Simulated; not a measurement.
# CaF₂: moving Ca off its site

CaF₂, Fm-3m, a = 5.510 Å. The program: PBE, PAW, 420 eV, Γ-centred 8×8×8 mesh on 3 atoms, Gaussian smearing 0.05 eV; no spin polarisation.

```yaml
crystal:
  lattice:
    - [0.00000, 2.75522, 2.75522]
    - [2.75522, 0.00000, 2.75522]
    - [2.75522, 2.75522, 0.00000]
  atoms:
    - { symbol: Ca, position: [0.00000, 0.00000, 0.00000] }
    - { symbol: F, position: [0.25000, 0.25000, 0.25000] }
    - { symbol: F, position: [0.75000, 0.75000, 0.75000] }
```

Atom 1 (Ca) moves by x along the unit vector (0.577, -0.577, -0.577), with its periodic images; all else is held. y is the free energy of the cell over the start, F the force along the path summed over the moved atoms. Symmetry makes y even in x.

```
 x (Å) y (meV) F (eV/Å)
-0.200        ?         ?
-0.100     19.1      0.39
 0.000      0.0      0.00
 0.025      1.2     -0.09
 0.050      4.7     -0.19
 0.075     10.7     -0.29
 0.125     30.2     -0.50
 0.150     44.1     -0.62
 0.175     61.1     -0.74
```

Problem. Fit y = c2 x² + c4 x⁴ to the energies of the other rows, give the force constant, and predict energy and force of the missing row.

Solution. Least squares on the rows shown. y = 1870 x² + 4081 x⁴. The force constant is 2 c2 = 3.74 eV/Å² (for all images moving together, not for a lone atom). The force −dy/dx at the missing row is 0.88 eV/Å (computed 0.88). At x = -0.200 the fit asked for gives 81.3 meV. The run gave 81.3 meV, the same to the digits shown.

Cost: 9 runs of about 0.59 core-minutes in all, on AMD EPYC 7R43 (Zen 3) (shared hosts).